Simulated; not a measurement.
Wires are cut from relaxed bulk TaC (Fm-3m, 11.20 Å³/atom, gap on the mesh 0.00 eV); atoms and period are relaxed, and energies count from that bulk.

The calculation used an electronic-structure code, DFT PBE, scalar-relativistic, plane waves, PAW.

Cutoff 420 eV, Gaussian smearing of 0.05 eV, energies at zero smearing, symmetry of each start kept, no spin polarisation.

```tsv
start	atoms	k mesh	excess energy (eV per host atom)	line energy (eV/Å)	period (Å)	gap on the mesh (eV)
[001] wire, 12 host atoms a period	12	1×1×12	1.020	2.852	4.292	0
[001] wire, 16 host atoms a period	16	1×1×12	1.261	4.701	4.290	0
```

Spin-orbit coupling is left out, which matters for the bands of heavy elements.

Each run keeps its start's symmetry and one magnetic start, so lower states can exist.

Cost: 2 runs of about 11 core-minutes in all, on Intel Xeon Platinum 8488C (Sapphire Rapids) (shared hosts).